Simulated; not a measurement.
# BaTiO₃ from r2SCAN to r2SCAN + U

```yaml
crystal:
  lattice:
    - [-3.96438, -2.82395, 2.83361]
    - [0.00000, 0.00000, 5.66721]
    - [-3.96438, 2.82395, 2.83361]
  atoms:
    - { symbol: Ba, position: [0.00000, 0.00000, 0.00000] }
    - { symbol: Ba, position: [0.50000, 0.50000, 0.50000] }
    - { symbol: Ti, position: [0.25000, 0.26430, 0.25000] }
    - { symbol: Ti, position: [0.75000, 0.76430, 0.75000] }
    - { symbol: O, position: [0.00000, 0.48900, 0.00000] }
    - { symbol: O, position: [0.50000, 0.98900, 0.50000] }
    - { symbol: O, position: [0.49390, 0.49833, 0.00610] }
    - { symbol: O, position: [0.99390, 0.99833, 0.50610] }
    - { symbol: O, position: [0.00610, 0.49833, 0.49390] }
    - { symbol: O, position: [0.50610, 0.99833, 0.99390] }
```

First run. Method: r2SCAN, PAW datasets, plane waves to 500 eV, 6×6×6 Γ-centred mesh, fermi-dirac occupations of width 0.011 eV. Spin: none.

Second run. Method: r2SCAN with U_eff = 3.7 eV on Ti d (atomic projectors), PAW datasets, plane waves to 500 eV, 4×4×4 Γ-centred mesh, fermi-dirac occupations of width 0.100 eV. Spin: collinear. Both are single points on the same atoms.

**Question.** What does the second level change?

**Answer.** The two runs give:

```csv
quantity,r2SCAN,r2SCAN + U
gap over mesh and path (eV),2.32,2.64
pressure (GPa),1.7,3.8
largest force (eV/Å),0.26,0.23
Bader charge of Ba (e),+1.57,+1.57
Bader charge of Ti (e),+2.31,+2.38
Bader charge of O (e),-1.29,-1.32
```

The gap opens by 0.32 eV. The second level makes the bonding more ionic: Ti goes from +2.31 to +2.38 e. At this fixed cell the pressure rises by 2.0 GPa, so the second level wants a larger volume than the first.

Origin of the cell: a database entry at a slightly scaled volume.

Caveats: second run, the input typed no starting moments; the cell is not relaxed; each run has its own k mesh, so differences hold the mesh's error too; each U was drawn from a range, not fitted or computed; pressure is positive in compression.

Run times: of two timed runs behind this (inputs of 10 atoms), the shorter took 56 s of wall time and the longer 3.3 min, on 1 to 2 threads of Arm Neoverse V1 (where recorded). Launch command of the longer: `dft run input.yaml --threads 1 --pin off --max-ram 2560MiB --backend cpu --events-out ev --progress --plain --runs-dir out`. Some hosts were shared, and the program was a development build.
